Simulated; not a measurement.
## Two runs on SbPd

The geometry is COD entry 9008907, unchecked; take it as a test cell. It is an old determination, and later ones may differ.

First run: DFT, PBE, all-electron LAPW, scalar-relativistic.

Command: `dft run input.yaml --threads 1 --pin off --max-ram 4096MiB --backend cpu --events-out ev --progress --plain --runs-dir out` The run took 78 s on 1 thread of Intel(R) Xeon(R) 6975P-C (Granite Rapids), with other jobs on the host, peak memory 0.75 GiB.

```yaml
crystal:
  lattice:
    - [4.0699985306, 0.0, 0.0]
    - [-2.0349992653, 3.5247221209, 0.0]
    - [0.0, 0.0, 5.582]
  atoms:
    - { symbol: Sb, position: [0.3333333333, 0.6666666667, 0.25] }
    - { symbol: Sb, position: [0.6666666667, 0.3333333333, 0.75] }
    - { symbol: Pd, position: [0.0, 0.0, 0.0] }
    - { symbol: Pd, position: [0.0, 0.0, 0.5] }
kpoints:
  mp_grid: { grid: [9, 9, 6] }
  band_path:
    path:
      - [0.0, 0.0, 0.0]
      - [0.5, 0.0, 0.0]
      - [0.3333333333, 0.3333333333, 0.0]
      - [0.0, 0.0, 0.0]
      - [0.0, 0.0, 0.5]
      - [0.5, 0.0, 0.5]
      - [0.3333333333, 0.3333333333, 0.5]
      - [0.0, 0.0, 0.5]
      - [0.5, 0.0, 0.5]
    npoints: 14
scf:
  occupations: { method: fermi_dirac, width: 0.05 }
hamiltonian:
  xc: pbe
  pseudopotentials: { kind: all_electron, lapw: { basis_error: 0.001 } }
output:
  forces: true
  stress: true
  eigenvalues: true
  populations: true
  dos: { projected: true, de: 0.2, e_range: [-14, 8] }
```

Result: converged; pressure 6.48 GPa; no gap on the k mesh; 8 SCF iterations.

Spin polarisation is left out, and whether a magnetic state lies lower isn't shown here.

No spin–orbit coupling, which matters for the heavy atoms here.

A second input differs as follows:

```diff
@@ -25,4 +25,6 @@
 scf:
   occupations: { method: fermi_dirac, width: 0.05 }
+  mixing: { algorithm: anderson, beta: 1.5, ndim: 1, preconditioner: none }
+  max_iter: 50
 hamiltonian:
   xc: pbe
@@ -33,4 +35,3 @@
   eigenvalues: true
   populations: true
-  dos: { projected: true, de: 0.2, e_range: [-14, 8] }
```

Q: What is wrong with it, and what does the program do?

A: The fault is mixing far too strong. The run refused before any iteration. The log ends:
```
Error: invalid value for `scf.mixing.beta`: must be finite and in (0, 1]; got 1.5
```
